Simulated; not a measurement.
## Calculated quadrupolar parameters for Zn4InGaO7

The cell is a computed structure from the Materials Project (it need not be an observed phase), atoms as given.

```cif
data_Zn4InGaO7
_symmetry_space_group_name_H-M 'P6_3/mmc'
_symmetry_Int_Tables_number 194
_cell_length_a 3.3278
_cell_length_b 3.3278
_cell_length_c 33.3961
_cell_angle_alpha 90.000
_cell_angle_beta 90.000
_cell_angle_gamma 120.000
loop_
_atom_site_label
_atom_site_type_symbol
_atom_site_symmetry_multiplicity
_atom_site_Wyckoff_symbol
_atom_site_fract_x
_atom_site_fract_y
_atom_site_fract_z
Zn1 Zn 4 f 0.3333 0.6667 0.9078
Zn5 Zn 4 e 0.0000 0.0000 0.8289
In In 2 a 0.0000 0.0000 0.0000
Ga Ga 2 d 0.3333 0.6667 0.7500
O13 O 4 f 0.3333 0.6667 0.9672
O17 O 4 e 0.0000 0.0000 0.8889
O21 O 4 f 0.3333 0.6667 0.8100
O25 O 2 b 0.0000 0.0000 0.7500
```

One atom of each set is listed.

Level of theory: DFT, PBE, plane waves and PAW, scalar-relativistic, 420 eV cutoff, Γ-centred 8×8×1 k-points, Fermi–Dirac smearing 0.02 eV.

Conventions: |V_zz| ≥ |V_yy| ≥ |V_xx|, η = (V_xx − V_yy)/V_zz, C_Q = eQV_zz/h.

67Zn: I = 5/2, Q = 122.0 mb; In-115: I = 9/2, Q = 772.0 mb; ⁷¹Ga: I = 3/2, Q = 107.0 mb; 17O: I = 5/2, Q = -25.58 mb. Quadrupole moments are those of Pyykkö's year-2017 table.

Question: What field gradients does the calculation give at each kind of site?

Answer: 

| site | atoms | first shell | V_xx, V_yy, V_zz (10²¹ V/m²) | η | C_Q (MHz) |
| --- | --- | --- | --- | --- | --- |
| Zn1 | 4 | 4 O at 1.98–2.02 Å; also 1 O at 3.26 Å | 0.17, 0.17, -0.34 | 0.00 | -1.02 |
| Zn5 | 4 | 4 O at 2.00–2.02 Å; also 1 O at 2.64 Å | 0.33, 0.33, -0.66 | 0.00 | -1.94 |
| In | 2 | 6 O at 2.21 Å | -3.47, -3.47, 6.94 | 0.00 | 129 |
| Ga | 2 | 5 O at 1.92–2.00 Å | 1.98, 1.98, -3.96 | 0.00 | -10.2 |
| O13 | 4 | 1 Zn at 1.98 Å, 3 In at 2.21 Å | -0.61, -0.61, 1.21 | 0.00 | -0.750 |
| O17 | 4 | 4 Zn at 2.00–2.02 Å | 0.19, 0.19, -0.39 | 0.00 | 0.239 |
| O21 | 4 | 1 Ga at 2.00 Å, 3 Zn at 2.02 Å; also 1 Zn at 3.26 Å | -0.77, -0.77, 1.54 | 0.00 | -0.954 |
| O25 | 2 | 3 Ga at 1.92 Å; also 2 Zn at 2.64 Å | 5.37, 5.37, -10.74 | 0.00 | 6.64 |

An axis of threefold or higher order runs through Zn1, Zn5, In, Ga, O13 and O17 and others, so V_zz lies along it and η is zero.

Without spin–orbit coupling (the program notes it for In) the gradients can shift by some per cent, and by up to a factor of two, as the program warns. With a gap of 1.0 eV on this mesh, small gradients can still move by 0.1 × 10²¹ V/m² or more as the k-mesh gets denser.

The run behind this (26 atoms in its input) took 53 s of wall time on one thread of Intel Xeon Platinum 8259CL (Skylake/Cascade Lake). Command: `dft run input.yaml --threads 1 --pin off --max-ram 2560MiB --backend cpu --events-out ev --progress --plain --runs-dir out`. The host was shared, and the program was a development build.
